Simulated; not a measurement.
The system is SrCo2P2.

```xyz
5
Lattice="-1.8970 1.8970 5.8050 1.8970 -1.8970 5.8050 1.8970 1.8970 -5.8050" Properties=species:S:1:pos:R:3 pbc="T T T"
Sr    0.0000    0.0000    0.0000
Co    1.8970    0.0000    2.9025
Co    0.0000    1.8970    2.9025
P     0.0000    0.0000    7.5175
P     0.0000    0.0000    4.0925
```

Base run:

| Quantity | Value |
| --- | --- |
| Program | unnamed code |
| Functional | PBEsol |
| Potentials or basis | built-in PAW |
| Cutoff | 420 eV (not typed: the program's choice for these potentials) |
| k mesh | 8 × 8 × 8 |
| Occupations | fermi-dirac, width 0.05 eV |
| Spin | collinear spin, ferromagnetic start |
| Starting moments | [0.0, 3.0, 3.0, 0.0, 0.0] μB |
| Fixed moment | 6 μB |

Its results: pressure 6.3 GPa; site moments Sr +0.16; Co +2.03; P +0.31 μB; largest force 1.349 eV/Å.

Q: The run is repeated on the same cell with these changes: fixed moment from 6 μB to 5 μB; moments at the start from [0.0, 3.0, 3.0, 0.0, 0.0] to [0.0, 2.5, 2.5, 0.0, 0.0]. What comes out?

A: Pressure 2.3 GPa; site moments Sr +0.13; Co +1.78; P +0.21 μB; largest force 0.718 eV/Å.

Caveats: the total moment is fixed, so each spin has its own Fermi level; the PAW data sets come from PBE, with cores solved anew for the run's functional, which leaves a small shift of forces and pressure; the thresholds are loose for stress; forces of over 1 eV/Å show positions far from the minimum, so gaps and moduli don't describe the material at rest (some runs).

Cost: of two timed runs behind this (PBEsol single point; inputs of 5 atoms), the shorter took 23 s of wall time and the longer 24 s, on one thread of Intel Xeon at 2.3 GHz. Launch command: `dft run input.yaml --threads 1 --pin off --max-ram 3584MiB --backend cpu --events-out ev --progress --plain --runs-dir out`. The hosts were shared, and the program was a development build.
